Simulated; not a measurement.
**Cs: do the settings matter for the field gradients?**

Cell: a Materials Project structure (computed, not necessarily an observed phase), taken as it stands.

```
CELL_PARAMETERS angstrom
5.47713 0.00000 0.00000
0.00000 9.90288 0.00000
0.00000 0.00000 9.20709
ATOMIC_POSITIONS crystal
Cs 0.73537 0.60699 0.75000
Cs 0.26463 0.39301 0.25000
Cs 0.73537 0.89301 0.25000
Cs 0.26463 0.10699 0.75000
```

Atoms are numbered from 1 in the order listed; like atoms form one site, named after its first atom.

Reference run. Computed with an electronic-structure code: DFT, PBE, plane waves and PAW, scalar-relativistic, 420 eV cutoff, Γ-centred 5×3×3 k-points, Fermi–Dirac smearing 0.05 eV.

Problem. The input is changed as follows: `scf.mixing.preconditioner`: not typed → resta; `scf.occupations.method`: fermi_dirac → methfessel_paxton. What happens to V_zz (10²¹ V/m²) and η?

Solution. 

| site | atom | V_zz reference | η reference | V_zz changed | η changed |
| --- | --- | --- | --- | --- | --- |
| Cs | 1 | -0.16 | 0.18 | -0.12 | 0.91 |

The largest change of V_zz is on Cs, from -0.16 to -0.12. Where |V_zz| stays above 0.1, η moves most on Cs, from 0.18 to 0.91. SCF iterations: 7 and 6.

On the reference run: The run finds no gap above 0.1 eV (a metal, or nearly one), so the gradients can move by 10 % or more with the k-mesh. Without spin–orbit coupling (the program notes it for Cs) the gradients can shift by some per cent, and by up to a factor of two, as the program warns.

Time and hardware: two timed runs behind this (inputs of 4 atoms) needed 12 s of wall time each, on one thread of Arm Neoverse V2. Launch command: `dft run input.yaml --threads 1 --pin off --max-ram 2560MiB --backend cpu --events-out ev --progress --plain --runs-dir out`. The hosts were shared, and the program was a development build.
